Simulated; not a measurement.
# AlN: from supercell energies to defect levels (Fe on the Al site)

These are results of an electronic-structure code, DFT PBE, scalar-relativistic, plane waves, PAW, not measurements. Settings: 420 eV cutoff, 2×2×2 k-mesh, shifted by half a step, Gaussian smearing of 0.01 eV, collinear spin.

Host crystal, relaxed:

```cif
data_structure
_symmetry_space_group_name_H-M 'P 1'
_symmetry_Int_Tables_number 1
_cell_length_a 3.1302
_cell_length_b 3.1302
_cell_length_c 5.0180
_cell_angle_alpha 90.000
_cell_angle_beta 90.000
_cell_angle_gamma 120.000
_cell_volume 42.58
loop_
_atom_site_label
_atom_site_type_symbol
_atom_site_fract_x
_atom_site_fract_y
_atom_site_fract_z
_atom_site_occupancy
Al1 Al 0.66667 0.33333 0.49923 1
Al2 Al 0.33333 0.66667 0.99923 1
N1 N 0.66667 0.33333 0.88077 1
N2 N 0.33333 0.66667 0.38077 1
```

The Fe on the Al site was set at (0.667, 0.333, 0.499) of the host cell, in a supercell of 36 sites (383 Å³), relaxed at fixed cell in each charge q, from a start with the atoms near it displaced at random. The host's Kohn–Sham gap is 4.03 eV and its static dielectric constant 8.8 (mean). For each charge: the supercell's free energy over the neutral one with q electrons exchanged at the valence band top, F(q) − F(0) + qE_v; the image-charge term; and the term that aligns the potential far from the defect with the host's.

| q | F(q) − F(0) + qE_v (eV) | image charge (eV) | alignment (eV) |
| --- | --- | --- | --- |
| +1 | -1.008 | 0.321 | 0.195 |
| 0 | 0.000 | 0.000 | 0.000 |
| -1 | 2.670 | 0.321 | -0.272 |

Q: Add the terms and find the levels between neighbouring charges, ε(q/q′) = [A(q′) − A(q)]/(q − q′), with and without the two corrections.

A: A(q): -0.492 eV for +1, 0.000 eV for 0, 2.719 eV for -1.
| level | corrected (eV over E_v) | uncorrected (eV) |
| --- | --- | --- |
| (+1/0) | 0.49 | 1.01 |
| (0/-1) | 2.72 | 2.67 |

As a check, a point charge in a simple cubic cell of this volume has q²αe²/(2εL) = 0.319 q² eV (e² = 14.40 eV Å, α = 2.837, L = 7.26 Å); the shape of the real cell and the anisotropy of ε can change it somewhat. The term grows as q², so it pushes donor levels down and acceptor levels up.

Q: Which of these charges is lowest with the Fermi level at the valence band top, at mid-gap and at the conduction band bottom?

A: The line A(q) + qE_F that lies lowest gives the charge: +1 at E_F = 0.00 eV, 0 at E_F = 2.02 eV, -1 at E_F = 4.03 eV. Charges beyond those computed could lie lower near the band edges.

Q: The neutral defect forms at 3.86 eV with atoms taken from and returned to the elements. What are the formation energies at those three Fermi levels, and what share of sites would hold the defect at 1200 K with E_F at mid-gap, if the host still stood at that temperature?

A: E_f = E_f(0) + A(q) + qE_F = 3.36, 3.86, 2.54 eV. In the dilute limit the share is exp(−E_f/k_BT) = exp(−3.857/0.1034) = 6.4×10⁻¹⁷, leaving out degeneracy and vibrational entropy. Both elements stand at their elemental potentials, a limit that the host or competing compounds often put out of reach. The small cell and the narrow Kohn–Sham gap leave errors of tenths of an eV or more, which change the share by orders of magnitude.

Time and hardware: 7 of the runs behind this needed 1.9 s to 3.5 min of wall time each (median 18 s), on 1 to 4 threads of AMD EPYC 7R43 (Zen 3) or Arm Neoverse V2 (where recorded). For example: PBE single point, 2.7 s on 4 threads; PBE relaxation (3 runs), 97 s to 3.5 min each on 4 threads. Launch command of the longest: `dft run input.yaml --threads 4 --pin off --max-ram 10240MiB --backend cpu --events-out ev --progress --plain --runs-dir out`. Each time covers all that its run computed. Some machines were shared with other jobs. The program was a development build.
